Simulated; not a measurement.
# HgTe: how settings move the results

An exercise on one series of results from a longer session: the logs are not shown, and one member is left open.

Method: DFT PBEsol, scalar-relativistic, plane waves, PAW for the base; runs at other levels say so in their headings and inputs.

1 further run of the same task is left out (set aside as unsound or not needed). Runs told in other sessions of the task aren't counted.

### The starting structure

The structure is trigonal, space group P3_121 (No. 152). Conventional cell: a = 4.655 Å, b = 4.655 Å, c = 10.423 Å, α = 90.00°, β = 90.00°, γ = 120.00°. Hg (site symmetry 2) has 2 Te at 2.72 Å in its first shell of neighbours. Around Te (site symmetry 2) lie 2 Hg at 2.72 Å.

As a file:

```cif
data_structure
_symmetry_space_group_name_H-M 'P 1'
_symmetry_Int_Tables_number 1
_cell_length_a 4.6554
_cell_length_b 4.6554
_cell_length_c 10.4232
_cell_angle_alpha 90.000
_cell_angle_beta 90.000
_cell_angle_gamma 120.000
_cell_volume 195.64
loop_
_atom_site_label
_atom_site_type_symbol
_atom_site_fract_x
_atom_site_fract_y
_atom_site_fract_z
_atom_site_occupancy
Hg1 Hg 0.31614 0.31614 0.00000 1
Hg2 Hg 0.00000 0.68386 0.66667 1
Hg3 Hg 0.68386 0.00000 0.33333 1
Te1 Te 0.48557 0.48557 0.50000 1
Te2 Te 0.00000 0.51443 0.16667 1
Te3 Te 0.51443 0.00000 0.83333 1
```

The structure comes from the Materials Project (structure only); it is used as listed.

### The base run, which the others are set against

Input file input.yaml:

```yaml
crystal:
  lattice:
    - [4.6554375016, 0.0, 0.0]
    - [-2.3277187508, 4.0317271421, 0.0]
    - [0.0, 0.0, 10.42318864]
  atoms:
    - { symbol: Hg, position: [0.31614153, 0.31614153, 0.0] }
    - { symbol: Hg, position: [0.0, 0.68385847, 0.66666667] }
    - { symbol: Hg, position: [0.68385847, 0.0, 0.33333333] }
    - { symbol: Te, position: [0.48557095, 0.48557095, 0.5] }
    - { symbol: Te, position: [0.0, 0.51442905, 0.16666667] }
    - { symbol: Te, position: [0.51442905, 0.0, 0.83333333] }
basis:
  ecutwfc: 420
kpoints:
  mp_grid: { grid: [6, 6, 4] }
hamiltonian:
  xc: pbesol
scf:
  occupations: { method: gaussian, width: 0.02 }
output:
  forces: true
  stress: true
  eigenvalues: true
  populations: true
  write_density: true
  write_potential: true
  elf: true
  volumetric_format: npy
```

Its results, from an earlier run: -10284.8499 eV/atom at zero smearing, pressure -1.70 GPa, largest force 0.032 eV/Å, gap on the mesh 0.61 eV, in 7 SCF cycles and 14 s.

Set-up of the first run:

Input file input.yaml:

```yaml
crystal:
  lattice:
    - [4.6554375016, 0.0, 0.0]
    - [-2.3277187508, 4.0317271421, 0.0]
    - [0.0, 0.0, 10.42318864]
  atoms:
    - { symbol: Hg, position: [0.31614153, 0.31614153, 0.0] }
    - { symbol: Hg, position: [0.0, 0.68385847, 0.6666666667] }
    - { symbol: Hg, position: [0.68385847, 0.0, 0.3333333333] }
    - { symbol: Te, position: [0.48557095, 0.48557095, 0.5] }
    - { symbol: Te, position: [0.0, 0.51442905, 0.1666666667] }
    - { symbol: Te, position: [0.51442905, 0.0, 0.8333333333] }
basis:
  ecutwfc: 420
kpoints:
  mp_grid: { grid: [6, 6, 4] }
hamiltonian:
  xc: lda
scf:
  occupations: { method: gaussian, width: 0.02 }
output:
  forces: true
  stress: true
  eigenvalues: true
relax:
  adjacent_minimum: "off"
  f_tol: 0.01
  max_steps: 60
  cell: { stress_tol: 0.05 }
```

Started as:

```bash
dft run input.yaml --threads 1 --pin off --max-ram 2560MiB --backend cpu --events-out ev --progress --plain --runs-dir out
```

Steps of the session up to this table: Relaxation, functional: LDA; Relaxation, functional: PBEsol; Relaxing with functional PBE; Relaxing with functional r2SCAN.

One table of the session follows, with a row left open; its other results are not shown here.

It belongs to the step «The sweep of the functional of a full relaxation side by side». 

```
functional  a (Å)   c (Å)  volume (Å³/atom)  gap on the mesh (eV)
       LDA  4.436  10.068             28.60                  0.34
    PBEsol  4.513  10.157             29.85                  0.35
       PBE      ?       ?                 ?                     ?
    r2SCAN  4.676  10.384             32.77                  0.96
```

**Question.** Estimate the row for PBE.

As computed: a (Å): 4.726; c (Å): 10.416; volume (Å³/atom): 33.57; gap on the mesh (eV): 0.60. In the column «a (Å)» it is the highest.

Wall times with 6 atoms in the input, where recorded: PBEsol single point, 36 s; PBE cell relaxation, 54 s; LDA cell relaxation, 88 s; PBEsol cell relaxation, 92 s; r2SCAN cell relaxation, 2.9 min. They ran on one thread of Arm Neoverse V1 or Intel Xeon 6975P-C (Granite Rapids). This isn't a like-for-like benchmark. The hosts were shared, and the program was a development build.
